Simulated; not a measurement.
The system is TiRh.

```
CELL_PARAMETERS angstrom
2.98800 0.00000 0.00000
0.00000 2.98800 0.00000
0.00000 0.00000 3.35000
ATOMIC_POSITIONS crystal
Rh 0.00000 0.00000 0.00000
Ti 0.50000 0.50000 0.50000
```

```yaml
Program: an electronic-structure code
Task: single point
Functional: PBE
Potentials_or_basis: built-in PAW
Cutoff: "420 eV (not typed: the program's choice for these potentials)"
k_mesh: 9 × 9 × 8
Occupations: fermi-dirac, width 0.05 eV
Spin: no spin polarisation
```

On this cell: pressure 0.5 GPa; largest force under 0.003 eV/Å; band gap on the k mesh none (metal or under the smearing width).

The same run follows on a disturbed copy (atoms moved at random, drawn with an rms of 0.05 Å):

```
CELL_PARAMETERS angstrom
2.98800 0.00000 0.00000
0.00000 2.98800 0.00000
0.00000 0.00000 3.35000
ATOMIC_POSITIONS crystal
Rh 0.99333 0.00013 0.00863
Ti 0.48819 0.50090 0.50897
```

Problem. What changes?

Solution. The energy (extrapolated to zero smearing) moves by +0.2 meV/atom; pressure 0.6 GPa; largest force 0.061 eV/Å; band gap on the k mesh none (metal or under the smearing width).

Forces in eV/Å, atoms in the order of the input:
```
Rh  -0.061  0.009  0.005
Ti   0.061 -0.009 -0.005
```

Stress tensor (GPa, compression positive):
```
-0.38  0.00  0.00
 0.00 -0.36  0.00
 0.00  0.00  2.41
```

Time and hardware: of two timed runs behind this (PBE single point; inputs of 2 atoms), the shorter took 2.2 s of wall time and the longer 11 s, on 2 threads of Intel Xeon at 2.7 GHz. Launch command: `dft run input.yaml --threads 2 --pin off --max-ram 5120MiB --backend cpu --events-out ev --progress --plain --runs-dir out`. The hosts were shared, so the times are rough. The program was a development build.
